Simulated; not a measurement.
Write the native input for the program that does the following.

| Quantity | Value |
| --- | --- |
| Task | phonons |
| Functional | PBE |
| Potentials or basis | built-in PAW |
| Cutoff | 420 eV (not typed: the program's choice for these potentials) |
| k mesh | 8 × 8 × 8 |
| Occupations | fermi-dirac, width 0.05 eV |
| Spin | no spin polarisation |

Crystal: TaSe2.

```
CELL_PARAMETERS angstrom
1.73590 1.00222 6.73927
-1.73590 1.00222 6.73927
0.00000 -2.00445 6.73927
ATOMIC_POSITIONS crystal
Ta 0.99994 0.99994 0.99994
Se 0.58417 0.58417 0.58417
Se 0.74889 0.74889 0.74889
```

Measurements of this composition are mostly on another form, of space group No. 194.

One way to write it, as run:

input.yaml

```yaml
crystal:
  lattice:
    - [1.7359040624, 1.0022246777, 6.73926787]
    - [-1.7359040624, 1.0022246777, 6.73926787]
    - [0.0, -2.0044493554, 6.73926787]
  atoms:
    - { symbol: Ta, position: [0.99993793, 0.99993793, 0.99993793] }
    - { symbol: Se, position: [0.58417106, 0.58417106, 0.58417106] }
    - { symbol: Se, position: [0.74889101, 0.74889101, 0.74889101] }
hamiltonian:
  xc: pbe
  pseudopotentials: { kind: paw }
kpoints:
  mp_grid: { grid: [8, 8, 8] }
scf:
  occupations: { method: fermi_dirac, width: 0.05 }
phonons:
  method: dfpt
```

Potentials or basis: built-in PAW.

The run is started by

```console
$ dft run input.yaml --threads 2 --pin off --max-ram 5632MiB --backend cpu --events-out ev --progress --plain --runs-dir out
```

Results of the run:

```yaml
Band_gap_on_the_k_mesh: none (metal or under the smearing width)
Highest_phonon_frequency_at_Γ: 246 cm⁻¹
```

Wall time 5.5 min on 2 threads of Arm Neoverse N1, with other jobs on the host, peak memory 1.2 GiB.
